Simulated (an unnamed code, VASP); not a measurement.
**Two plane-wave programs on TiSe2**

Contents of INCAR:

```
PREC = Accurate ; ENCUT = 520
EDIFF = 1E-6 ; ISMEAR = 0
SIGMA = 0.02 ; LREAL = False
LASPH = True ; NELM = 60
ALGO = Normal ; ISIF = 2
LWAVE = False ; LCHARG = False
GGA = PS ; LOPTICS = True
NBANDS = 60 ; NEDOS = 2000
CSHIFT = 0.1
```

KPOINTS

```
Automatic mesh
0
Gamma
  9 9 5
```

Contents of POSCAR:

```
TiSe2
1.0
    3.5360000000      0.0000000000      0.0000000000
   -1.7680000000      3.0622658278      0.0000000000
    0.0000000000      0.0000000000      6.0040000000
Se Ti
2 1
Direct
    0.6666666667      0.3333333333      0.7448000000
    0.3333333333      0.6666666667      0.2552000000
    0.0000000000      0.0000000000      0.0000000000
```

Contents of input.yaml:

```yaml
crystal:
  lattice:
    - [3.536, 0.0, 0.0]
    - [-1.768, 3.0622658278, 0.0]
    - [0.0, 0.0, 6.004]
  atoms:
    - { symbol: Se, position: [0.6666666667, 0.3333333333, 0.7448] }
    - { symbol: Se, position: [0.3333333333, 0.6666666667, 0.2552] }
    - { symbol: Ti, position: [0.0, 0.0, 0.0] }
hamiltonian:
  xc: pbesol
  pseudopotentials: { kind: paw }
kpoints:
  mp_grid: { grid: [9, 9, 5] }
scf:
  occupations: { method: gaussian, width: 0.02 }
output:
  forces: true
  stress: true
  eigenvalues: true
```

Alike in both runs: functional PBEsol; k mesh 9 × 9 × 5; occupations gaussian, width 0.02 eV; no spin polarisation.

```csv
,VASP,unnamed code
version,VASP 6.6.1,unnamed code
potentials or method,"VASP PAW PBE potentials, release 64 (Se, Ti_sv)",unnamed-code PAW
plane-wave cutoff (eV),520,420
valence electrons in the cell,24,44
task,optical spectrum,single point
```

The unnamed code gave:

| Property | Result |
| --- | --- |
| gap on the k mesh at the Fermi level (eV) | none |
| pressure (GPa) | -2.3 |
| largest component of the traceless stress (GPa) | 0.92 |
| rms of the force components (eV/Å) | 0.045 |

Q: What did VASP give for the same quantities?

A: gap on the k mesh at the Fermi level (eV): none; pressure (GPa): -2.3; largest component of the traceless stress (GPa): 0.91; rms of the force components (eV/Å): 0.034.

Atom by atom the forces differ by 0.012 eV/Å (rms over components). A gap of «none» marks a metal or a gap that the smearing closes. The two sets of potentials don't hold the same shells in valence.

Caveats: this functional lacks dispersion, which binds the layers, so the pressure and a relaxed spacing across them are unreliable; spectra need much finer meshes, so this one isn't converged (VASP); independent-particle spectra lack excitons (VASP); the intraband (Drude) part of a metal's response may be missing (VASP); the PAW data sets were made with another functional, which shifts forces and pressure a little (VASP); the PAW data sets come from PBE, with cores solved anew for the run's functional, which leaves a small shift of forces and pressure (unnamed code).

How long it took:

|  | VASP | unnamed code |
| --- | --- | --- |
| wall time | not given | 2.5 s |
| run on | 1 core | 2 threads |
| processor | Intel Xeon 6975P-C (Granite Rapids) | Arm Neoverse V1 |
| launch command | `mpirun -np 1 vasp_std > vasp.out` | `dft run input.yaml --threads 2 --pin off --max-ram 5632MiB --backend cpu --events-out ev --progress --plain --runs-dir out` |

Each time is that of a single run on a shared host, so it is rough. A time includes anything else that the run computed. The unnamed code was a development build. These times show the scale of the cost.
